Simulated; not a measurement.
Structure: Zn2SeS (P-4m2) from a database of computed structures, at its r2SCAN minimum. It is tetragonal, P-4m2 (No. 115); conventional cell a = 3.909 Å, c = 5.523 Å, 21.10 Å³ an atom. Zn is surrounded by 2 S at 2.35 Å and 2 Se at 2.43 Å; Se is surrounded by 4 Zn at 2.43 Å; S is surrounded by 4 Zn at 2.35 Å.

```
CELL_PARAMETERS angstrom
3.90908 0.00000 0.00000
0.00000 3.90908 0.00000
0.00000 0.00000 5.52265
ATOMIC_POSITIONS crystal
Zn 0.50000 0.00000 0.76291
Zn 0.00000 0.50000 0.23709
Se 0.00000 0.00000 0.50000
S 0.50000 0.50000 0.00000
```

3 runs of the program on this cell differ in the functional (and in the settings that go with it). Levels are in eV from each run's valence top; v1 is the last filled band, c1 the first empty one.

Run A, mean stress 0.0 GPa (compression positive):
```
point     v5     v3     v1    c1    c2    c3
    Γ  -2.38  -0.06   0.00  2.17  3.51  4.08
    X  -4.07  -2.60  -0.62  4.70  5.21  6.55
    M  -4.80  -2.31  -2.11  3.22  3.70  4.12
```

Run B, mean stress +1.3 GPa (compression positive):
```
point     v5     v3     v1    c1    c2    c3
    Γ  -2.51  -0.06   0.00  3.43  4.78  5.50
    X  -4.39  -2.73  -0.62  6.18  6.65  7.95
    M  -5.24  -2.41  -2.17  4.48  4.94  5.52
```

Run C, mean stress +0.1 GPa (compression positive):
```
point     v5     v3     v1    c1    c2    c3
    Γ  -2.45  -0.06   0.00  2.80  4.10  4.75
    X  -4.22  -2.66  -0.62  5.42  5.92  7.22
    M  -5.01  -2.36  -2.15  3.80  4.27  4.78
```

Problem. Match the runs to r2SCAN, r2SCANh, PBE0.

Solution. A is r2SCAN, B is PBE0, C is r2SCANh. In order of the gap: r2SCAN 2.17, r2SCANh 2.80, PBE0 3.43 eV.

Spin-unpolarised throughout; all numbers are computed.

The runs are scalar-relativistic, without spin-orbit coupling.

The program warns that its thresholds are loose for a hybrid's stress.

The meshes of the hybrids are coarse, so their gaps aren't converged to the digits shown.

Wall times with 4 atoms in the input: PBE band structure, 6 s; r2SCAN single point, 8.3 s; PBE relaxation, 8.9 s; r2SCAN relaxation, 19 s; PBE0 single point, 58 s; r2SCANh single point, 1.8 min. They ran on 2 threads of Intel Xeon Platinum 8488C (Sapphire Rapids). Launch command: `dft run input.yaml --threads 2 --pin off --max-ram 2211MiB --backend cpu --events-out ev --progress --plain --runs-dir out`. Each time covers all that its run computed. The hosts were shared with other jobs. The program was a development build.
